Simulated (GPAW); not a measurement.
The system is TiAl3.

```xyz
4
Lattice="2.8397 0.0000 0.0000 0.0000 4.6813 0.0000 0.0000 0.0000 4.9007" Properties=species:S:1:pos:R:3 pbc="T T T"
Ti    0.0000    2.3406    0.8131
Al    0.0000    0.0000    4.0965
Al    1.4198    0.0000    1.6217
Al    1.4198    2.3406    3.2701
```

The cell comes from a database or a generator and needn't be the stable form of this composition.

* Program: GPAW 26.7.0
* Task: relaxation of cell and atoms
* Functional: PBEsol
* Dispersion: D4
* Potentials or basis: PAW data sets generated in the run's folder for this functional
* Cutoff: 600 eV
* Basis: pw
* k mesh: 7 × 4 × 4
* Occupations: fermi-dirac, width 0.05 eV
* Spin: no spin polarisation

At the start: pressure -4.2 GPa; volume 16.29 Å³/atom.

Q: How do energy, volume and symmetry change on relaxing?

A: Over 10 steps the energy falls by 10.3 meV/atom and the volume is 15.60 Å³/atom (-4.2 %); space group Pmm2 (No. 25, to 0.05 Å).

The path:
```csv
step,energy change (eV),largest force (eV/Å),pressure (GPa),volume (Å³)
1,0.0000,0.0712,-4.17,65.15
2,-0.0078,0.0585,-3.75,64.85
3,-0.0380,0.0696,0.43,62.27
4,-0.0387,0.0532,0.17,62.41
5,-0.0397,0.0223,-0.08,62.54
6,-0.0406,0.0378,-0.16,62.57
7,-0.0408,0.0500,-0.03,62.49
8,-0.0409,0.0455,0.09,62.42
9,-0.0410,0.0321,0.16,62.38
10,-0.0412,0.0152,0.14,62.40
```

Final structure:
```
Ti Al
1.0
     2.83190    0.00000    0.00000
     0.00000    4.55546    0.00000
     0.00000    0.00000    4.83696
Ti Al
1 3
Direct
  0.00000 0.50000 0.16586
  0.00000 0.00000 0.83585
  0.50000 0.00000 0.32953
  0.50000 0.50000 0.66876
```

Caveat: the real-space grid changes only in steps as the cell moves; pairwise dispersion overbinds metals, which lowers pressure and volume.

Run time: the PBEsol+D4 cell relaxation behind this (4 atoms in its input) took 4.8 min on one thread of Arm Neoverse V1. The host was shared, so the time is rough.
